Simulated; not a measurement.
LaRhO₃: ¹⁷O NMR of the central transition

Cell: a Materials Project structure (computed, not necessarily an observed phase) whose atoms were relaxed with PBE, the cell held.

```cif
data_LaRhO3
_symmetry_space_group_name_H-M 'Pnma'
_symmetry_Int_Tables_number 62
_cell_length_a 5.7616
_cell_length_b 7.9019
_cell_length_c 5.5048
_cell_angle_alpha 90.000
_cell_angle_beta 90.000
_cell_angle_gamma 90.000
loop_
_atom_site_label
_atom_site_type_symbol
_atom_site_symmetry_multiplicity
_atom_site_Wyckoff_symbol
_atom_site_fract_x
_atom_site_fract_y
_atom_site_fract_z
La La 4 c 0.5666 0.7500 0.4822
Rh Rh 4 b 0.0000 0.5000 0.5000
O9 O 8 d 0.1983 0.4491 0.8081
O17 O 4 c 0.0244 0.2500 0.3990
```

One atom of each set is listed.

The numbers come from a DFT calculation (PBE, plane waves and PAW, scalar-relativistic, 420 eV cutoff, Γ-centred 4×3×4 k-points, Fermi–Dirac smearing 0.02 eV).

¹⁷O has I = 5/2 and Q = -25.58 mb (Pyykkö 2018); at 11.7 T its Larmor frequency is ν₀ = 67.6 MHz. Only the quadrupole interaction is simulated: positions count from each site's isotropic chemical shift, and J coupling is left out, as are shift anisotropy and dipolar coupling, which fast spinning averages.

Question: Give C_Q, η, the quadrupolar product P_Q = |C_Q|(1 + η²/3)^½, the second-order isotropic shift and the breadth of the pattern (fast magic-angle spinning) for each O site.

Answer: 

```
site                                                    first shell  C_Q (MHz)     η  P_Q (MHz)  δ_QIS (ppm)  breadth (kHz)
  O9  2 Rh at 2.07–2.08 Å, 1 La at 2.39 Å; also 2 La at 2.62–2.75 Å      -7.07  0.30       7.18        -67.7           10.5
 O17       2 Rh at 2.06 Å, 2 La at 2.35–2.45 Å; also 1 La at 3.25 Å      -6.97  0.46       7.22        -68.4           10.7
```

δ_QIS = −(ν_Q²/30ν₀²)[I(I+1) − 3/4](1 + η²/3) × 10⁶ ppm with ν_Q = 3|C_Q|/[2I(2I−1)]; it falls as 1/B₀² in ppm, and the breadth as 1/B₀ in kHz.

Without spin–orbit coupling (the program notes it for La and Rh) the gradients can shift by some per cent, and by up to a factor of two, as the program warns.

Cost: the run behind this (20 atoms in its input) needed 73 s of wall time on one thread of Intel Xeon Platinum 8488C (Sapphire Rapids), with a peak memory of 0.88 GiB. The command was `dft run input.yaml --threads 1 --pin off --max-ram 3072MiB --backend cpu --events-out ev --progress --plain --runs-dir out`. The host was shared, so the time is rough. The program was a development build.
